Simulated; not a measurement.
**Zn2SnO4: relaxed-ion elastic tensor**

The calculation used DFT PBEsol, scalar-relativistic, plane waves, PAW. Cutoff 420 eV, 8×8×8 k-points (Γ-centred), fixed occupations. No spin polarisation.

Equilibrium structure at this level:
```yaml
crystal:
  lattice:
    - [0.00000, 4.31844, 4.31844]
    - [4.31844, 0.00000, 4.31844]
    - [4.31844, 4.31844, 0.00000]
  atoms:
    - { symbol: Zn, position: [0.12500, 0.62500, 0.62500] }
    - { symbol: Zn, position: [0.62500, 0.12500, 0.62500] }
    - { symbol: Zn, position: [0.62500, 0.62500, 0.12500] }
    - { symbol: Zn, position: [0.62500, 0.62500, 0.62500] }
    - { symbol: Sn, position: [0.00000, 0.00000, 0.00000] }
    - { symbol: Sn, position: [0.25000, 0.25000, 0.25000] }
    - { symbol: O, position: [0.39749, 0.86750, 0.86750] }
    - { symbol: O, position: [0.86750, 0.39749, 0.86750] }
    - { symbol: O, position: [0.86750, 0.86750, 0.39749] }
    - { symbol: O, position: [0.86750, 0.86750, 0.86750] }
    - { symbol: O, position: [0.85251, 0.38250, 0.38250] }
    - { symbol: O, position: [0.38250, 0.85251, 0.38250] }
    - { symbol: O, position: [0.38250, 0.38250, 0.85251] }
    - { symbol: O, position: [0.38250, 0.38250, 0.38250] }
```

**Question.** Give the relaxed-ion elastic constants (GPa, Voigt order xx yy zz yz xz xy, on the axes of the cell above).

**Answer.**
C11 = 202.1, C12 = 150.6, C13 = 150.6, C22 = 202.1, C23 = 150.6, C33 = 202.1, C44 = 75.1, C55 = 75.1, C66 = 75.1 GPa; the others vanish.

**Question.** Is the crystal stable against homogeneous strain?

**Answer.** Yes: the least eigenvalue of the tensor is 51.6 GPa.

**Question.** And the moduli of a polycrystal (Hill averages)?

**Answer.** B = 168 GPa, G = 49 GPa, E = 134 GPa, ν = 0.37.

Whether Zn2SnO4 exists in this form wasn't checked.

Cost: 1 run of about 25 core-minutes, on Arm Neoverse V1 (shared hosts).